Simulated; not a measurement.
NaHg2: eigenvalues along the path

```
CELL_PARAMETERS angstrom
5.02900 0.00000 0.00000
-2.51450 4.35524 0.00000
0.00000 0.00000 3.19810
ATOMIC_POSITIONS crystal
Na 0.00000 0.00000 0.00000
Hg 0.33333 0.66667 0.50000
Hg 0.66667 0.33333 0.50000
```

Atom numbers follow the list: Na1, Hg2, Hg3.

The cell is COD entry 2310236, as deposited and not checked against the literature; nothing was relaxed. The listed cell was then made from it by scaling, straining or moving an atom.

No spin–orbit coupling, which matters for the heavy atoms here.

Theory: DFT, PBEsol, all-electron LAPW, scalar-relativistic.

The runs use a Γ-centred 8×8×10 k mesh, Fermi–Dirac smearing of 0.05 eV, basis error target 1 meV/atom, no spin polarisation.

Path points, in fractions of the reciprocal vectors: Γ (0.000, 0.000, 0.000), M (0.500, 0.000, 0.000), K (0.333, 0.333, 0.000), A (0.000, 0.000, 0.500), L (0.500, 0.000, 0.500), H (0.333, 0.333, 0.500). Levels in eV from the Fermi level; bands 37 to 57, counted from the lowest band of the run. The gap is zero.

```
# k(1/Å) point b37 b38 b39 b40 b41 b42 b43 b44 b45 b46 b47 b48 b49 b50 b51 b52 b53 b54 b55 b56 b57
0.000 Γ -8.37 -7.95 -7.39 -7.38 -7.38 -7.07 -7.07 -6.92 -6.92 -6.35 -6.35 -0.12 1.16 1.16 3.72 3.72 3.97 7.70 11.15 14.85 14.85
0.144 - -8.30 -7.93 -7.48 -7.47 -7.39 -6.97 -6.95 -6.93 -6.92 -6.36 -6.34 -0.89 0.88 1.65 3.30 4.11 4.98 7.80 11.14 14.50 14.53
0.289 - -8.13 -7.90 -7.63 -7.61 -7.42 -6.95 -6.89 -6.77 -6.74 -6.39 -6.32 -2.09 0.32 1.64 3.96 4.99 6.42 8.09 11.08 13.62 13.98
0.433 - -7.98 -7.82 -7.72 -7.71 -7.46 -6.97 -6.86 -6.54 -6.47 -6.43 -6.30 -3.26 -0.21 1.34 5.25 6.05 8.03 8.56 10.88 12.32 12.89
0.577 - -7.97 -7.80 -7.79 -7.60 -7.50 -6.98 -6.83 -6.47 -6.38 -6.29 -5.99 -4.33 -0.57 1.13 6.72 7.11 9.11 9.15 10.71 11.06 11.89
0.721 M -7.99 -7.81 -7.80 -7.55 -7.51 -6.99 -6.81 -6.49 -6.32 -6.28 -5.41 -5.11 -0.70 1.06 7.68 8.08 8.37 9.44 10.41 11.42 11.42
0.805 - -8.00 -7.80 -7.80 -7.55 -7.51 -6.99 -6.80 -6.50 -6.30 -6.28 -5.41 -5.09 -1.01 1.43 7.20 7.91 8.89 9.48 10.57 11.38 11.46
0.888 - -8.03 -7.79 -7.78 -7.54 -7.51 -7.00 -6.78 -6.53 -6.27 -6.23 -5.42 -5.05 -1.56 2.20 6.53 7.52 9.60 9.67 10.91 11.27 11.59
0.971 - -8.07 -7.78 -7.76 -7.54 -7.52 -7.01 -6.74 -6.57 -6.26 -6.12 -5.42 -5.02 -2.08 3.10 5.89 7.05 9.80 10.47 11.08 11.24 11.80
1.055 - -8.09 -7.77 -7.75 -7.53 -7.52 -7.02 -6.70 -6.61 -6.25 -6.02 -5.37 -5.05 -2.44 4.00 5.30 6.60 10.08 10.79 11.21 11.40 12.12
1.138 K -8.10 -7.76 -7.76 -7.53 -7.53 -7.02 -6.65 -6.65 -6.25 -5.98 -5.21 -5.21 -2.56 4.75 4.75 6.36 10.43 10.43 11.44 11.59 12.51
1.304 - -8.06 -7.79 -7.74 -7.56 -7.51 -7.01 -6.75 -6.56 -6.26 -6.10 -5.80 -4.55 -2.17 3.81 4.61 7.54 9.62 10.11 10.99 11.33 11.62
1.471 - -7.99 -7.82 -7.70 -7.70 -7.47 -6.99 -6.82 -6.48 -6.37 -6.35 -6.28 -3.59 -1.31 3.06 3.89 7.93 8.19 8.84 10.46 11.81 12.46
1.638 - -8.07 -7.88 -7.69 -7.62 -7.43 -6.96 -6.88 -6.73 -6.64 -6.41 -6.32 -2.39 -0.25 2.46 3.34 5.88 6.75 8.22 11.02 13.05 13.75
1.804 - -8.28 -7.93 -7.50 -7.49 -7.39 -6.95 -6.93 -6.92 -6.91 -6.37 -6.34 -1.07 0.73 1.81 3.20 4.31 5.17 7.83 11.13 14.37 14.47
1.971 Γ -8.37 -7.95 -7.39 -7.38 -7.38 -7.07 -7.07 -6.92 -6.92 -6.35 -6.35 -0.12 1.16 1.16 3.72 3.72 3.97 7.70 11.15 14.85 14.85
2.167 - -8.28 -7.79 -7.38 -7.38 -7.26 -7.06 -7.06 -6.99 -6.99 -6.40 -6.40 -0.03 1.38 1.38 3.86 3.86 4.10 6.11 12.83 13.97 13.97
2.364 - -8.13 -7.38 -7.38 -7.23 -7.15 -7.15 -7.04 -7.04 -6.89 -6.51 -6.51 0.28 1.97 1.97 3.66 4.28 4.28 4.50 11.08 11.96 11.96
2.560 - -8.00 -7.47 -7.47 -7.26 -7.26 -7.00 -7.00 -6.65 -6.65 -6.40 -6.24 0.88 1.28 2.81 2.81 4.93 4.93 5.09 8.20 10.12 10.12
2.757 - -7.91 -7.60 -7.60 -7.27 -7.27 -6.96 -6.96 -6.77 -6.77 -5.98 -4.93 -0.87 1.87 3.68 3.68 5.67 5.77 5.77 5.80 8.58 8.58
2.953 A -7.87 -7.65 -7.65 -7.27 -7.27 -6.93 -6.93 -6.83 -6.83 -5.82 -3.84 -2.24 2.98 4.02 4.11 4.11 6.20 6.43 6.43 7.69 7.69
3.097 - -7.85 -7.67 -7.65 -7.36 -7.35 -6.86 -6.83 -6.82 -6.81 -5.83 -3.80 -2.13 2.08 3.72 3.75 4.56 5.89 6.95 7.21 7.53 7.57
3.242 - -7.81 -7.70 -7.63 -7.49 -7.46 -6.92 -6.78 -6.63 -6.63 -5.85 -3.68 -1.80 0.78 3.03 3.09 4.39 6.50 6.75 7.38 8.02 9.16
3.386 - -7.80 -7.73 -7.61 -7.60 -7.52 -7.00 -6.74 -6.44 -6.43 -5.88 -3.46 -1.31 -0.43 2.29 2.42 4.10 5.93 7.22 8.07 9.27 10.17
3.530 - -7.82 -7.76 -7.67 -7.60 -7.50 -7.05 -6.71 -6.30 -6.24 -5.93 -3.10 -1.45 -0.76 1.52 2.01 3.92 5.57 7.13 9.60 10.53 11.07
3.674 L -7.84 -7.77 -7.70 -7.60 -7.49 -7.07 -6.70 -6.25 -6.15 -5.97 -2.77 -2.00 -0.44 1.13 1.87 3.86 5.45 7.09 11.04 11.29 11.72
3.758 - -7.85 -7.78 -7.68 -7.58 -7.49 -7.08 -6.70 -6.25 -6.15 -5.96 -2.75 -2.00 -0.40 1.10 1.59 4.22 5.31 7.30 10.65 10.84 11.73
3.841 - -7.89 -7.81 -7.64 -7.52 -7.50 -7.13 -6.68 -6.23 -6.15 -5.96 -2.70 -1.99 -0.30 1.02 1.07 5.01 5.03 7.79 9.87 10.38 11.15
3.924 - -7.92 -7.84 -7.60 -7.52 -7.46 -7.18 -6.66 -6.21 -6.14 -5.95 -2.62 -2.01 -0.14 0.58 0.87 4.78 5.96 8.40 9.14 9.84 10.60
4.008 - -7.94 -7.86 -7.57 -7.53 -7.39 -7.25 -6.65 -6.18 -6.14 -5.94 -2.48 -2.10 0.09 0.25 0.65 4.61 6.97 8.47 9.04 9.30 10.08
4.091 H -7.95 -7.86 -7.55 -7.55 -7.32 -7.32 -6.64 -6.15 -6.15 -5.94 -2.28 -2.28 0.14 0.37 0.37 4.56 7.85 7.85 8.97 9.60 9.60
4.257 - -7.92 -7.84 -7.57 -7.54 -7.45 -7.19 -6.66 -6.23 -6.17 -5.93 -2.82 -1.67 -0.32 0.49 1.08 4.76 6.80 7.46 8.79 9.76 10.62
4.424 - -7.84 -7.78 -7.56 -7.56 -7.55 -7.07 -6.71 -6.38 -6.31 -5.89 -3.31 -1.04 -0.75 1.32 1.94 5.31 5.97 6.64 8.16 9.39 11.10
4.591 - -7.80 -7.72 -7.61 -7.53 -7.49 -6.95 -6.76 -6.59 -6.54 -5.85 -3.63 -1.66 0.47 2.40 2.86 5.34 6.03 6.11 7.76 9.07 9.12
4.757 - -7.85 -7.67 -7.64 -7.38 -7.36 -6.86 -6.81 -6.81 -6.79 -5.83 -3.79 -2.09 1.89 3.53 3.67 4.76 5.78 7.05 7.22 7.62 7.71
4.924 A -7.87 -7.65 -7.65 -7.27 -7.27 -6.93 -6.93 -6.83 -6.83 -5.82 -3.84 -2.24 2.98 4.02 4.11 4.11 6.20 6.43 6.43 7.69 7.69
```

The run behind this (3 atoms in its input) took 67 s of wall time on one thread of Arm Neoverse V1, with a peak memory of 0.58 GiB. Command: `dft run input.yaml --threads 1 --pin off --max-ram 4096MiB --backend cpu --events-out ev --progress --plain --runs-dir out`. The host was shared, so the time is rough. The program was a development build.
